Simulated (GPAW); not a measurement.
Be:

```
Be
1.0
     2.28530    0.00000    0.00000
    -1.14265    1.97913    0.00000
     0.00000    0.00000    3.58420
Be
2
Direct
  0.66667 0.33333 0.75000
  0.33333 0.66667 0.25000
```

- Program: GPAW 26.7.0
- Task: relaxation of cell and atoms
- Functional: RPBE
- Dispersion: D3
- Potentials or basis: the program's PAW data sets (release 1.2.1) made for this functional
- Cutoff: 800 eV
- Basis: pw
- k mesh: 11 × 11 × 6
- Occupations: fermi-dirac, width 0.05 eV
- Spin: no spin polarisation

At the start: pressure -7.5 GPa; volume 8.11 Å³/atom.

How do energy, volume and symmetry change on relaxing?

Over 6 steps the energy falls by 12.7 meV/atom and the volume is 7.60 Å³/atom (-6.3 %); space group P6_3/mmc (No. 194, to 0.05 Å).

The path:
| step | energy change (eV) | largest force (eV/Å) | pressure (GPa) | volume (Å³) |
| --- | --- | --- | --- | --- |
| 1 | 0.0000 | 0.0000 | -7.47 | 16.21 |
| 2 | -0.0058 | 0.0000 | -6.63 | 16.08 |
| 3 | -0.0253 | 0.0000 | 0.42 | 15.14 |
| 4 | -0.0254 | 0.0000 | 0.02 | 15.18 |
| 5 | -0.0254 | 0.0000 | -0.04 | 15.19 |
| 6 | -0.0254 | 0.0000 | -0.08 | 15.19 |

Final structure:
```cif
data_structure
_symmetry_space_group_name_H-M 'P 1'
_symmetry_Int_Tables_number 1
_cell_length_a 2.2317
_cell_length_b 2.2317
_cell_length_c 3.5225
_cell_angle_alpha 90.000
_cell_angle_beta 90.000
_cell_angle_gamma 120.000
_cell_volume 15.19
loop_
_atom_site_label
_atom_site_type_symbol
_atom_site_fract_x
_atom_site_fract_y
_atom_site_fract_z
_atom_site_occupancy
Be1 Be 0.66667 0.33333 0.75000 1
Be2 Be 0.33333 0.66667 0.25000 1
```

Caveat: the real-space grid changes only in steps as the cell moves; pairwise dispersion overbinds metals, which lowers pressure and volume.

The RPBE+D3 cell relaxation behind this (2 atoms in its input) took 25 s of wall time on one thread of Intel Xeon Platinum 8488C (Sapphire Rapids). The host was shared, so the time is rough.
